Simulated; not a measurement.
**WN2: clamped-ion strain scan**

All numbers below come from an electronic-structure code, DFT PBEsol, scalar-relativistic, plane waves, PAW. Settings: plane waves to 420 eV, k-mesh 12×12×4 (Γ-centred), Gaussian smearing 0.05 eV. Spin–orbit coupling is left out, which matters for the heavy elements here. No spin polarisation. Energies are free energies at this smearing, counted from the undisturbed cell; pressure is positive in compression.

The undisturbed cell (relaxed at this level; it needn't be the usual structure):

```
CELL_PARAMETERS angstrom
2.90152 0.00000 0.00000
-1.45076 2.51279 0.00000
0.00000 0.00000 7.73960
ATOMIC_POSITIONS crystal
W 0.33333 0.66667 0.75000
W 0.66667 0.33333 0.25000
N 0.00000 0.00000 0.90987
N 0.00000 0.00000 0.09013
N 0.00000 0.00000 0.40987
N 0.00000 0.00000 0.59013
```

The cell is strained by ε times the Voigt pattern (0, 0, 0, 0, 1, 0) (xx, yy, zz, yz, xz, xy; engineering shear) with fractional coordinates fixed.

```tsv
ε	ΔE (meV/atom)	stress summed along the pattern (GPa, tension positive)	pressure (GPa)	gap on the mesh (eV)
-0.0200	3.5	-5.92	0.2	1.23
-0.0100	0.9	-2.96	0.0	1.27
0.0000	0.0	0.00	0.0	1.32
0.0025	0.0	?	0.0	1.31
0.0050	?	1.48	0.0	?
0.0075	0.5	2.22	0.0	1.28
0.0125	1.3	3.70	0.1	1.26
0.0150	1.9	4.44	0.1	1.25
0.0175	2.6	5.18	0.1	1.24
```

By symmetry 0.0200 repeats -0.0200, -0.0150 repeats 0.0150, 0.0100 repeats -0.0100, -0.0050 repeats 0.0050 in energy; the slope of the energy along the path changes sign there.

Give the withheld values.

stress summed along the pattern (GPa, tension positive) at ε = 0.0025: 0.74; ΔE (meV/atom) at ε = 0.0050: 0.2; gap on the mesh (eV) at ε = 0.0050: 1.30.

Cost: 9 runs of about 1.6 core-minutes in all, on Intel Xeon Platinum 8375C (Ice Lake) (shared hosts).